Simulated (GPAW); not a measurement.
Sb:

```xyz
1
Lattice="-1.8713 1.8713 1.8713 1.8713 -1.8713 1.8713 1.8713 1.8713 -1.8713" Properties=species:S:1:pos:R:3 pbc="T T T"
Sb    0.0000    0.0000    0.0000
```

This isn't the form of Sb at room conditions, which is rhombohedral.

- Program: GPAW 26.7.0
- Task: relaxation of cell and atoms
- Functional: PBEsol
- Dispersion: D3(BJ)+ATM
- Potentials or basis: PAW data sets generated in the run's folder for this functional
- Cutoff: 600 eV
- Basis: pw
- k mesh: 10 × 10 × 10
- Occupations: fermi-dirac, width 0.05 eV
- Spin: no spin polarisation

At the start: pressure -3.4 GPa; volume 26.21 Å³/atom.

Q: Where does the relaxation end?

A: Over 3 steps the energy falls by 13.6 meV/atom and the volume is 24.90 Å³/atom (-5.0 %); space group Im-3m (No. 229, to 0.05 Å).

The path:
```
step  energy change (eV)  largest force (eV/Å)  pressure (GPa)  volume (Å³)
   1              0.0000                0.0000           -3.36        26.21
   2             -0.0098                0.0000           -1.86        25.60
   3             -0.0136                0.0000            0.10        24.90
```

Final structure:
```yaml
crystal:
  lattice:
    - [-1.83962, 1.83962, 1.83962]
    - [1.83962, -1.83962, 1.83962]
    - [1.83962, 1.83962, -1.83962]
  atoms:
    - { symbol: Sb, position: [0.00000, 0.00000, 0.00000] }
```

Caveat: the real-space grid changes only in steps as the cell moves; pairwise dispersion overbinds metals, which lowers pressure and volume.

Time and hardware: the GPAW run behind this took 36 s (wall time) on one thread of Arm Neoverse V1. The host was shared, so the time is rough.
